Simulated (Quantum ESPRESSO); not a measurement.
CrN under changes of volume

One of the cells (10.646 Å³/atom); the others are scaled copies at fixed shape and fractional positions:

```
Cr N
1.0
     0.00000    2.19986    2.19986
     2.19986    0.00000    2.19986
     2.19986    2.19986    0.00000
Cr N
1 1
Cartesian
  3.2998 3.2998 3.2998
  0.0000 0.0000 0.0000
```

The cell comes from a database or a generator and needn't be the stable form of this composition.

| Quantity | Value |
| --- | --- |
| Program | Quantum ESPRESSO 7.5 |
| Functional | LDA |
| Potentials or basis | GBRV 1.5 LDA |
| Cutoff | 612 eV |
| Density cutoff | 4898 eV |
| k mesh | 10 × 10 × 10 |
| Occupations | fermi-dirac, width 0.05 eV |
| Spin | collinear spin, ferromagnetic start |
| Starting moments | [3.0, 0.0] μB |

| volume (Å³/atom) | energy over the lowest point (meV/atom) | pressure (GPa) | moment (μB per cell) |
| --- | --- | --- | --- |
| 10.007 | 0.00 | -7.3 | 1.25 |
| 10.220 | 12.42 | -11.0 | 1.40 |
| 10.433 | 28.75 | -14.1 | 1.56 |
| 10.646 | ? | ? | ? |
| 10.859 | 74.03 | -20.1 | 1.77 |
| 11.072 | 101.87 | -22.7 | 1.86 |
| 11.285 | 133.24 | -25.3 | 1.92 |

**Question.** What does the run at 10.646 Å³/atom give?

**Answer.** Energy over the lowest point 49.31 meV/atom; pressure -17.3 GPa; moment 1.67 μB per cell.

Worked out: A Birch-Murnaghan fit of order 3 (a polynomial in V^(-2/3)) to the other rows has no minimum within the range. It gives 49.51 meV/atom at 10.646 Å³/atom, against the run's 49.31, and -dE/dV = -17.0 GPa, against -17.3. A parabola through the other rows of the moment, of slope 0.526 μB per Å³/atom there, gives 1.67 μB, against the run's 1.67.

Energies are extrapolated to zero smearing.

Caveats: a cell with one magnetic atom can't hold antiferromagnetic order, which such compounds often take.

Time and hardware: 7 timed runs behind this (LDA single point; inputs of 2 atoms) took 12 to 16 s of wall time each (median 13 s), on 2 MPI ranks of Intel Xeon Platinum 8259CL (Skylake/Cascade Lake). Launch command: `OMP_NUM_THREADS=1 mpirun -n 2 pw.x -nk 2 -in pw.in > pw.out`. The hosts were shared, so the times are rough.
